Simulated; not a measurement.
Density of states of CuSe₂ (Pnnm, a = 4.977 Å, b = 6.097 Å, c = 3.719 Å, α = 90.00°, β = 90.00°, γ = 90.00°), in states per eV and primitive cell, averaged over bins of 0.3 eV. Method: DFT PBEsol, scalar-relativistic, plane waves, PAW.

Cutoff 420 eV; k points 8×6×10 on the computed 6-atom cell (Γ-centred); Gaussian smearing, width 0.10 eV; no spin polarisation.

The cell is relaxed at this level. The states (both spins) are summed by tetrahedra on a 12×9×15 mesh at the self-consistent density. Energies are bin centres; the table starts no lower than −8 eV and ends at 6 eV, or lower where the solved bands end.

It is a metal at this level.

```csv
E − E_F (eV),total,Se 4p,Cu 3d,Cu 4s,Se 4s
-6.70,1.13,0.94,0.05,0.11,0.01
-6.40,5.24,4.27,0.30,0.54,0.10
-6.10,4.29,3.40,0.31,0.44,0.12
-5.80,3.34,2.55,0.34,0.31,0.12
-5.50,3.04,2.31,0.38,0.20,0.12
-5.20,2.92,2.15,0.49,0.12,0.13
-4.90,3.45,2.43,0.73,0.12,0.13
-4.60,3.97,2.61,1.12,0.11,0.10
-4.30,5.92,3.31,2.37,0.11,0.07
-4.00,9.23,4.31,4.64,0.12,0.09
-3.70,7.36,3.20,3.83,0.15,0.10
-3.40,6.45,2.77,3.38,0.10,0.10
-3.10,10.39,2.34,7.79,0.07,0.10
-2.80,24.33,2.30,21.65,0.12,0.11
-2.50,9.06,2.47,6.30,0.07,0.09
-2.20,3.27,1.43,1.68,0.03,0.06
-1.90,2.64,1.33,1.14,0.03,0.09
-1.60,3.78,1.67,1.81,0.04,0.20
-1.30,4.08,2.01,1.74,0.05,0.21
-1.00,3.43,1.95,1.23,0.05,0.13
-0.70,3.10,1.88,1.02,0.04,0.08
-0.40,3.63,2.37,1.06,0.03,0.06
-0.10,3.12,2.15,0.80,0.03,0.05
0.20,2.60,1.87,0.60,0.02,0.04
0.50,2.12,1.57,0.45,0.02,0.03
0.80,1.41,1.06,0.27,0.02,0.02
1.10,0.91,0.69,0.05,0.05,0.07
1.40,2.42,1.94,0.09,0.07,0.14
1.70,4.15,3.40,0.16,0.09,0.20
2.00,4.77,4.04,0.18,0.08,0.20
2.30,1.04,0.91,0.03,0.01,0.04
2.60,0.07,0.06,0.00,0.00,0.00
2.90,0.00,0.00,0.00,0.00,0.00
3.20,0.08,0.01,0.00,0.04,0.00
3.50,0.94,0.21,0.01,0.44,0.04
3.80,1.63,0.35,0.01,0.66,0.07
4.10,2.25,0.49,0.01,0.87,0.11
4.40,3.01,0.70,0.02,1.17,0.13
4.70,2.51,0.59,0.01,0.96,0.07
5.00,2.39,0.42,0.01,0.69,0.04
5.30,2.49,0.33,0.01,0.50,0.03
5.60,2.63,0.25,0.01,0.35,0.03
```

The columns after the total are the Löwdin projections on the occupied valence shells of the potentials. The rest of the total lies in shells that are empty in the free atom, which aren't projected, and between the atoms.

A ferromagnetic start lost its moments in a first run, so spin was left out; other magnetic orders weren't tried.

Cost: 3 timed runs behind this needed 1.9 s to 4.5 min of wall time each, on 1 to 4 threads of Arm Neoverse V1 (where recorded). For example: PBEsol single point, 4.5 min on one thread. Launch command of the longest: `dft run input.yaml --threads 1 --pin off --max-ram 2560MiB --backend cpu --events-out ev --progress --plain --runs-dir out`. Some hosts were shared with other jobs. The program was a development build.
